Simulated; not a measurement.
# GaSb: the effect of functional

GaSb:

```
Sb Ga
1.0
    -1.56621    2.69272    2.91247
     1.56621   -2.69272    2.91247
     1.56621    2.69272   -2.91247
Sb Ga
1 1
Direct
  0.50000 0.50000 0.00000
  0.00000 0.00000 0.00000
```

Measurements of this composition are mostly on another form, of space group No. 216.

The cell isn't the ideal one: volume scaled by 1.02.

Alike in all runs:

| Item | Value |
| --- | --- |
| Program | unnamed code |
| Task | single point |
| Potentials or basis | all-electron LAPW, scalar-relativistic |
| Cutoff | 219 eV (chosen from the basis error) |
| Basis error allowed | 0.001 eV/atom |
| k mesh | 10 × 10 × 10 |
| Occupations | fermi-dirac, width 0.05 eV |
| Spin | no spin polarisation |

| functional | pressure (GPa) |
| --- | --- |
| LDA | -5.3 |
| PBEsol | -4.0 |
| r2SCAN | ? |

Task: What does the run with functional r2SCAN give?

Result: Pressure -2.7 GPa.

Wall-clock times with 2 atoms in the input: LDA single point, 21 s; PBEsol single point, 21 s; r2SCAN single point, 27 s. They ran on one thread of Intel Xeon Platinum 8559C (Emerald Rapids). Each time covers all that its run computed. The hosts were shared with other jobs. The program was a development build.
